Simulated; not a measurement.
Runs of the program on SrFeO3. Symmetry: Pm-3m, No. 221, cubic system. The conventional cell has a = 3.829 Å, b = 3.829 Å, c = 3.829 Å, α = 90.00°, β = 90.00°, γ = 90.00°. Sr (site symmetry m-3m) has 12 O at 2.71 Å as nearest neighbours. Around Fe (site symmetry m-3m) lie 6 O at 1.91 Å. O (site symmetry 4/mmm) has 2 Fe at 1.91 Å as nearest neighbours. The cell is a database's computed one.

```csv
task,level,U,cutoff (eV),points for each segment of the path,hubbard projectors,double counting,gap on the mesh (eV),pressure (GPa),moment (μB)
band structure,BLYP,-,420,14,-,-,none,(a),(b)
band structure,r2SCAN,-,500,14,-,-,none,-0.7,3.80
band structure,revPBE,-,420,14,-,-,none,4.0,3.11
single point,PBEsol+U,Fe d U = 8 eV,420,-,ortho-atomic (the default),fll (the default),none,7.0,4.24
single point,PBEsol+U,Fe d U = 3 eV,420,-,ortho-atomic (the default),fll (the default),none,(c),3.99
```

Alike in all rows: potentials or basis built-in PAW; spin collinear, ferromagnetic start; cell as given; k mesh 5 × 5 × 5; smearing fermi-dirac 0.05 eV.

**Question.** Fill in the values left out.

**Answer.** (a) 6.0; (b) 3.09; (c) -0.1.

Caveats: a cell with one magnetic atom can't hold antiferromagnetic order, which such compounds often take; the PAW data sets come from PBE, with cores solved anew for the run's functional, which leaves a small shift of forces and pressure; semilocal functionals often make such compounds metallic where correlation or magnetic order opens a gap, which also shifts bond lengths (some runs); the magnetic or orbital state may not be the lowest (some runs).

A k mesh can miss the band edges, and the runs leave out spin-orbit coupling on Sr.

A gap of «none» marks a metal or a gap under the smearing width.

Wall time of the runs with 5 atoms in the input: BLYP band structure, 6.4 s; revPBE band structure, 8.8 s; PBEsol+U single point (2 runs), 3.2 to 20 s each; r2SCAN band structure, 13 s. They ran on 2 threads of Intel Xeon Platinum 8259CL (Skylake/Cascade Lake). Launch command: `dft run input.yaml --threads 2 --pin off --max-ram 5632MiB --backend cpu --events-out ev --progress --plain --runs-dir out`. This isn't a like-for-like benchmark. The hosts were shared, so the times are rough. The program was a development build.
